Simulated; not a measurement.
## RbFe2As2: the effect of functional

The system is RbFe2As2.

```
Rb As Fe
1.0
    -1.81906    1.81906    7.71132
     1.81906   -1.81906    7.71132
     1.81906    1.81906   -7.71132
Rb As Fe
1 2 2
Direct
  0.00000 0.00000 0.00000
  0.65047 0.65047 0.00000
  0.34953 0.34953 0.00000
  0.25000 0.75000 0.50000
  0.75000 0.25000 0.50000
```

The cell is a database's computed one.

Alike in all runs:

* Program: an electronic-structure code
* Task: projected density of states
* Potentials or basis: built-in PAW
* k mesh: 10 × 10 × 10
* Occupations: fermi-dirac, width 0.05 eV
* Spin: collinear spin, ferromagnetic start
* Starting moments: [0.0, 0.0, 0.0, 3.0, 3.0] μB

**Question.** One run gave: pressure 0.0 GPa; moment 3.09 μB; largest force 0.03 eV/Å. Which functional did it use?
A. PBEsol
B. r2SCAN
C. LDA

**Answer.** B.

```tsv
functional	cutoff	pressure (GPa)	moment (μB)	largest force (eV/Å)
LDA	420 eV (not typed: the program's choice for these potentials)	-7.5	1.81	1.48
PBEsol	420 eV (not typed: the program's choice for these potentials)	-4.1	2.18	0.93
r2SCAN	500 eV (not typed: the program's choice for these potentials)	0.0	3.09	0.03
```

Caveats: only a ferromagnetic start was run, and an antiferromagnetic order may lie lower in energy; the PAW data sets come from PBE, with cores solved anew for the run's functional, which leaves a small shift of forces and pressure; the density of states is complete only up to the lowest level of the last band computed; forces of over 1 eV/Å show positions far from the minimum, so gaps and moduli don't describe the material at rest (some runs); the magnetic or orbital state may not be the lowest (some runs).

Time and hardware: 3 timed runs behind this (inputs of 5 atoms) took 2.1 to 5.2 min of wall time each, on 2 threads of Arm Neoverse V1. Launch command: `dft run input.yaml --threads 2 --pin off --max-ram 5632MiB --backend cpu --events-out ev --progress --plain --runs-dir out`. The hosts were shared with other jobs. The program was a development build.
